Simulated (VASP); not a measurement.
PbO (Litharge):

```
Pb O
1.0
     3.99000    0.00000    0.00000
     0.00000    3.99000    0.00000
     0.00000    0.00000    5.01000
Pb O
2 2
Direct
  0.50000 0.00000 0.76000
  0.00000 0.50000 0.24000
  0.50000 0.50000 0.00000
  0.00000 0.00000 0.00000
```

Base run:

```yaml
Program: VASP 6.6.1
Functional: r2SCAN-EpsX
Potentials_or_basis: VASP PAW PBE potentials, release 64 (Pb_d, O)
Cutoff: 520 eV
k_mesh: 6 × 6 × 4
Occupations: gaussian, width 0.02 eV
Spin: no spin polarisation
```

Its results: pressure -1.4 GPa; largest force 0.576 eV/Å.

Question: The run is repeated on the same cell with these changes: functional from r2SCAN-EpsX to HSE06; spin from no spin polarisation to spin-orbit coupling, no magnetisation. What comes out?

Answer: Pressure -0.9 GPa; largest force 0.577 eV/Å.

Several settings changed at once, so the effect can't be laid on one alone.

Caveats: the PAW data sets were made with another functional, which shifts forces and pressure a little.

Wall times with 4 atoms in the input: r2SCAN-EpsX band structure, 59 min; HSE06 single point with spin-orbit coupling, 87 min. They ran on 4 MPI ranks of AMD EPYC 9R45 (Zen 5). Launch command of the longer: `mpirun -np 4 vasp_ncl > vasp.out`. This isn't a like-for-like benchmark. The hosts were shared, so the times are rough.
